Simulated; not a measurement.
# BiAu2 (Maldonite) under changes of volume

One of the cells (20.873 Å³/atom); the others are scaled copies at fixed shape and fractional positions:

```
Bi Au
1.0
     0.00000    3.97100    3.97100
     3.97100    0.00000    3.97100
     3.97100    3.97100    0.00000
Bi Au
2 4
Direct
  0.75000 0.75000 0.75000
  0.50000 0.50000 0.50000
  0.12500 0.62500 0.12500
  0.12500 0.12500 0.62500
  0.62500 0.12500 0.12500
  0.12500 0.12500 0.12500
```

- Program: an electronic-structure code
- Functional: PBEsol
- Potentials or basis: built-in PAW
- Cutoff: 420 eV (not typed: the program's choice for these potentials)
- k mesh: 6 × 6 × 6
- Occupations: fermi-dirac, width 0.05 eV
- Spin: no spin polarisation

```csv
volume (Å³/atom),energy over the lowest point (meV/atom),pressure (GPa)
19.620,34.27,9.2
20.038,14.87,5.8
20.455,3.77,2.8
20.873,0.00,0.2
21.290,?,?
21.708,11.07,-4.2
22.125,24.44,-6.0
```

Task: What does the run at 21.290 Å³/atom give?

Result: Energy over the lowest point 2.69 meV/atom; pressure -2.2 GPa.

Worked out: A Birch-Murnaghan fit of order 3 (a polynomial in V^(-2/3)) to the other rows has its minimum at 20.90 Å³/atom with B0 = V·E''(V) = 123 GPa and B' = 5.3. It gives 2.68 meV/atom at 21.290 Å³/atom, against the run's 2.69, and -dE/dV = -2.2 GPa, against -2.2.

Energies are extrapolated to zero smearing.

Caveats: the PAW data sets come from PBE, with cores solved anew for the run's functional, which leaves a small shift of forces and pressure.

Time and hardware: 7 timed runs behind this (PBEsol single point; inputs of 6 atoms) took 4.3 to 13 s of wall time each (median 5.5 s), on one thread of Intel Xeon at 2.3 GHz. Launch command: `dft run input.yaml --threads 1 --pin off --max-ram 3584MiB --backend cpu --events-out ev --progress --plain --runs-dir out`. The hosts were shared, and the program was a development build.
